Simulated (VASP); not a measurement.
Input of a VASP 6.6.1 run:

The input INCAR:

```
PREC     = Accurate       # precision mode
ENCUT    = 520            # plane-wave cutoff, eV
EDIFF    = 1E-6           # SCF threshold, eV
ISMEAR   = 0              # smearing method
SIGMA    = 0.05           # smearing width, eV
LREAL    = F              # projectors in reciprocal space
LASPH    = T              # aspherical terms in the spheres
NELM     = 100            # most SCF steps
ALGO     = Normal         # electronic algorithm
ISIF     = 2              # what is computed and relaxed
LWAVE    = F              # write WAVECAR
LCHARG   = F              # write CHGCAR
NBANDS   = 16             # bands
```

KPOINTS

```
Automatic mesh
0
Gamma
  12 12 6
```

The input POSCAR:

```
BP
1.0
    3.1883156361      0.0000000000      0.0000000000
   -1.5941578181      2.7611623362      0.0000000000
    0.0000000000      0.0000000000      5.2900735300
B P
2 2
Direct
    0.6666666667      0.3333333333      0.5004073400
    0.3333333333      0.6666666667      0.0004073400
    0.6666666667      0.3333333333      0.8745926600
    0.3333333333      0.6666666667      0.3745926600
```

Potentials or basis: VASP PAW LDA potentials, release 64 (B, P).

Launch:

```bash
$ cat potpaw_LDA.64/B/POTCAR potpaw_LDA.64/P/POTCAR > POTCAR
$ mpirun -np 1 vasp_std > vasp.out
```

Problem. Predict the largest force.

Solution. 0.007 eV/Å.

Problem. Predict the band gap on the k mesh.

Solution. 0.91 eV, indirect (least direct gap 2.72 eV).

Problem. Estimate the pressure.

Solution. -4.8 GPa.

Forces in eV/Å, atoms in the order of the input:
```
B    0.000  0.000 -0.007
B    0.000  0.000 -0.007
P    0.000  0.000  0.007
P    0.000  0.000  0.007
```

A k mesh can miss the band edges. Expect the measured gap to be larger: semilocal functionals such as LDA lack the derivative discontinuity.

The LDA single point behind this (4 atoms in its input) needed 16 s of wall time on one MPI rank of Intel Xeon 6975P-C (Granite Rapids). The host was shared with other jobs.
